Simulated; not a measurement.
## Molecular dynamics of PbClF

Input:

```yaml
accuracy: low
crystal:
  lattice:
    - [-4.238542, -4.238542, 0.0]
    - [4.238542, -4.238542, 0.0]
    - [0.0, 0.0, 7.463385]
  atoms:
    - { symbol: Pb, position: [0.25, 0.25, 0.2] }
    - { symbol: Pb, position: [0.25, 0.75, 0.8] }
    - { symbol: Cl, position: [0.25, 0.25, 0.65] }
    - { symbol: Cl, position: [0.25, 0.75, 0.35] }
    - { symbol: F, position: [0.5, 0.5, 0.0] }
    - { symbol: F, position: [0.0, 0.5, 0.0] }
    - { symbol: Pb, position: [0.75, 0.75, 0.2] }
    - { symbol: Pb, position: [0.75, 0.25, 0.8] }
    - { symbol: Cl, position: [0.75, 0.75, 0.65] }
    - { symbol: Cl, position: [0.75, 0.25, 0.35] }
    - { symbol: F, position: [0.0, 0.0, 0.0] }
    - { symbol: F, position: [0.5, 0.0, 0.0] }
basis:
  ecutwfc: 420.0
kpoints:
  mp_grid: { grid: [2, 2, 2] }
hamiltonian:
  xc: pbe
scf:
  occupations: { method: fermi_dirac, width: 0.36 }
  lower_state_search: "off"
md:
  timestep: 1.5
  n_steps: 50
  ensemble: nvt_langevin
  temperature: 4200.0
  initial_velocities: maxwell_boltzmann
  seed: 161842
  friction: 0.02
```

Run as:

```bash
$ dft run input.yaml --threads 1 --pin off --max-ram 3072MiB --backend cpu --events-out ev --progress --plain --runs-dir out
```

It starts from a structure without forces on its atoms.

Output, in part (step lines):

```
md step     0: t =     0.00 fs  T =  3850.0 K  F+E_penalty+E_count = -55187.30461631 eV  E_kin = 5.971812 eV  (7 SCF iters)
md step     1: t =     1.50 fs  T =  3603.2 K  F+E_penalty+E_count = -55187.29315491 eV  E_kin = 5.588950 eV  (8 SCF iters)
md step     2: t =     3.00 fs  T =  3687.6 K  F+E_penalty+E_count = -55187.26021503 eV  E_kin = 5.719893 eV  (8 SCF iters)
md step     3: t =     4.50 fs  T =  4303.0 K  F+E_penalty+E_count = -55187.21283996 eV  E_kin = 6.674515 eV  (8 SCF iters)
md step     4: t =     6.00 fs  T =  4293.6 K  F+E_penalty+E_count = -55187.15256012 eV  E_kin = 6.659849 eV  (8 SCF iters)
md step     5: t =     7.50 fs  T =  3937.5 K  F+E_penalty+E_count = -55187.07719476 eV  E_kin = 6.107577 eV  (6 SCF iters)
md step     6: t =     9.00 fs  T =  3728.7 K  F+E_penalty+E_count = -55186.99392050 eV  E_kin = 5.783689 eV  (6 SCF iters)
md step     7: t =    10.50 fs  T =  3580.4 K  F+E_penalty+E_count = -55186.90883702 eV  E_kin = 5.553602 eV  (7 SCF iters)
md step     8: t =    12.00 fs  T =  3972.5 K  F+E_penalty+E_count = -55186.81385725 eV  E_kin = 6.161856 eV  (6 SCF iters)
md step     9: t =    13.50 fs  T =  4030.0 K  F+E_penalty+E_count = -55186.70050625 eV  E_kin = 6.251042 eV  (7 SCF iters)
md step    10: t =    15.00 fs  T =  3920.9 K  F+E_penalty+E_count = -55186.58329618 eV  E_kin = 6.081771 eV  (8 SCF iters)
md step    11: t =    16.50 fs  T =  3475.6 K  F+E_penalty+E_count = -55186.47327113 eV  E_kin = 5.391030 eV  (6 SCF iters)
md step    12: t =    18.00 fs  T =  3588.4 K  F+E_penalty+E_count = -55186.36481439 eV  E_kin = 5.566099 eV  (7 SCF iters)
md step    13: t =    19.50 fs  T =  3255.7 K  F+E_penalty+E_count = -55186.26240253 eV  E_kin = 5.049974 eV  (7 SCF iters)
md step    14: t =    21.00 fs  T =  2979.8 K  F+E_penalty+E_count = -55186.16601279 eV  E_kin = 4.621979 eV  (6 SCF iters)
md step    15: t =    22.50 fs  T =  2912.7 K  F+E_penalty+E_count = -55186.07857157 eV  E_kin = 4.517970 eV  (7 SCF iters)
md step    16: t =    24.00 fs  T =  3049.9 K  F+E_penalty+E_count = -55185.98954273 eV  E_kin = 4.730686 eV  (7 SCF iters)
md step    17: t =    25.50 fs  T =  3414.2 K  F+E_penalty+E_count = -55185.88708800 eV  E_kin = 5.295854 eV  (6 SCF iters)
md step    18: t =    27.00 fs  T =  3950.7 K  F+E_penalty+E_count = -55185.76116719 eV  E_kin = 6.127947 eV  (7 SCF iters)
md step    19: t =    28.50 fs  T =  4135.4 K  F+E_penalty+E_count = -55185.61820128 eV  E_kin = 6.414518 eV  (7 SCF iters)
md step    20: t =    30.00 fs  T =  4150.9 K  F+E_penalty+E_count = -55185.47106505 eV  E_kin = 6.438551 eV  (9 SCF iters)
md step    21: t =    31.50 fs  T =  4255.5 K  F+E_penalty+E_count = -55185.32725875 eV  E_kin = 6.600721 eV  (6 SCF iters)
md step    22: t =    33.00 fs  T =  4661.4 K  F+E_penalty+E_count = -55185.18215560 eV  E_kin = 7.230320 eV  (7 SCF iters)
md step    23: t =    34.50 fs  T =  4741.4 K  F+E_penalty+E_count = -55185.02826013 eV  E_kin = 7.354495 eV  (7 SCF iters)
md step    24: t =    36.00 fs  T =  4371.6 K  F+E_penalty+E_count = -55184.88217151 eV  E_kin = 6.780850 eV  (6 SCF iters)
md step    25: t =    37.50 fs  T =  4196.1 K  F+E_penalty+E_count = -55184.73808553 eV  E_kin = 6.508715 eV  (7 SCF iters)
md step    26: t =    39.00 fs  T =  3867.6 K  F+E_penalty+E_count = -55184.59622088 eV  E_kin = 5.999138 eV  (7 SCF iters)
md step    27: t =    40.50 fs  T =  5122.1 K  F+E_penalty+E_count = -55184.45444781 eV  E_kin = 7.944986 eV  (7 SCF iters)
md step    28: t =    42.00 fs  T =  4815.0 K  F+E_penalty+E_count = -55184.30487824 eV  E_kin = 7.468599 eV  (7 SCF iters)
md step    29: t =    43.50 fs  T =  4274.0 K  F+E_penalty+E_count = -55184.16309399 eV  E_kin = 6.629436 eV  (7 SCF iters)
md step    30: t =    45.00 fs  T =  3848.3 K  F+E_penalty+E_count = -55184.02691675 eV  E_kin = 5.969187 eV  (9 SCF iters)
md step    31: t =    46.50 fs  T =  3556.1 K  F+E_penalty+E_count = -55183.89334718 eV  E_kin = 5.515982 eV  (7 SCF iters)
md step    32: t =    48.00 fs  T =  3216.2 K  F+E_penalty+E_count = -55183.78010214 eV  E_kin = 4.988748 eV  (7 SCF iters)
md step    33: t =    49.50 fs  T =  2889.9 K  F+E_penalty+E_count = -55183.69863686 eV  E_kin = 4.482592 eV  (6 SCF iters)
md step    34: t =    51.00 fs  T =  2604.9 K  F+E_penalty+E_count = -55183.65383489 eV  E_kin = 4.040566 eV  (7 SCF iters)
md step    35: t =    52.50 fs  T =  2378.5 K  F+E_penalty+E_count = -55183.62450413 eV  E_kin = 3.689267 eV  (7 SCF iters)
md step    36: t =    54.00 fs  T =  2203.8 K  F+E_penalty+E_count = -55183.59937758 eV  E_kin = 3.418336 eV  (7 SCF iters)
md step    37: t =    55.50 fs  T =  2492.9 K  F+E_penalty+E_count = -55183.59845258 eV  E_kin = 3.866713 eV  (7 SCF iters)
md step    38: t =    57.00 fs  T =  2718.9 K  F+E_penalty+E_count = -55183.64039787 eV  E_kin = 4.217374 eV  (7 SCF iters)
md step    39: t =    58.50 fs  T =  2970.1 K  F+E_penalty+E_count = -55183.71185064 eV  E_kin = 4.606952 eV  (7 SCF iters)
md step    40: t =    60.00 fs  T =  3093.2 K  F+E_penalty+E_count = -55183.76978668 eV  E_kin = 4.797971 eV  (8 SCF iters)
md step    41: t =    61.50 fs  T =  3637.6 K  F+E_penalty+E_count = -55183.80526933 eV  E_kin = 5.642425 eV  (7 SCF iters)
md step    42: t =    63.00 fs  T =  3924.4 K  F+E_penalty+E_count = -55183.83008921 eV  E_kin = 6.087153 eV  (7 SCF iters)
md step    43: t =    64.50 fs  T =  4030.6 K  F+E_penalty+E_count = -55183.84368391 eV  E_kin = 6.251997 eV  (7 SCF iters)
md step    44: t =    66.00 fs  T =  4264.7 K  F+E_penalty+E_count = -55183.85346731 eV  E_kin = 6.615013 eV  (7 SCF iters)
md step    45: t =    67.50 fs  T =  4072.1 K  F+E_penalty+E_count = -55183.85469538 eV  E_kin = 6.316371 eV  (7 SCF iters)
md step    46: t =    69.00 fs  T =  3541.3 K  F+E_penalty+E_count = -55183.83626164 eV  E_kin = 5.493007 eV  (7 SCF iters)
md step    47: t =    70.50 fs  T =  3399.4 K  F+E_penalty+E_count = -55183.79584994 eV  E_kin = 5.272823 eV  (7 SCF iters)
md step    48: t =    72.00 fs  T =  3517.0 K  F+E_penalty+E_count = -55183.73629258 eV  E_kin = 5.455242 eV  (7 SCF iters)
md step    49: t =    73.50 fs  T =  3075.0 K  F+E_penalty+E_count = -55183.67448714 eV  E_kin = 4.769742 eV  (7 SCF iters)
md step    50: t =    75.00 fs  T =  3098.1 K  F+E_penalty+E_count = -55183.61350136 eV  E_kin = 4.805530 eV  (9 SCF iters)
```

All steps were run. The mean temperature of the second half is 17 % below the set value. A run of 0.075 ps of so small a system gives no equilibrium averages. Limits of this set-up: coarse k mesh, low accuracy level.

Mean squared displacements from the first frame to the last, about the centre of mass: Pb 0.18 Å², Cl 0.55 Å², F 0.99 Å².

Last frame:

```xyz
12
Lattice="-4.2385 -4.2385 0.0000 4.2385 -4.2385 0.0000 0.0000 0.0000 7.4634" Properties=species:S:1:pos:R:3
Pb 0.309 -2.096 1.851
Pb 1.933 -4.427 6.188
Cl -0.253 -1.435 4.710
Cl 1.937 -4.204 2.535
F 0.003 -3.602 -0.372
F 1.249 -1.127 -0.002
Pb 0.138 -6.798 1.187
Pb -2.092 -3.937 5.835
Cl -0.046 -6.638 4.092
Cl -1.293 -4.618 2.989
F -0.451 0.781 -0.767
F -1.912 -1.970 0.203
```

The run took 9.2 min on 1 thread of Intel(R) Xeon(R) Platinum 8259CL CPU @ 2.50GHz (Skylake/Cascade Lake), on a shared host, peak memory 0.71 GiB.
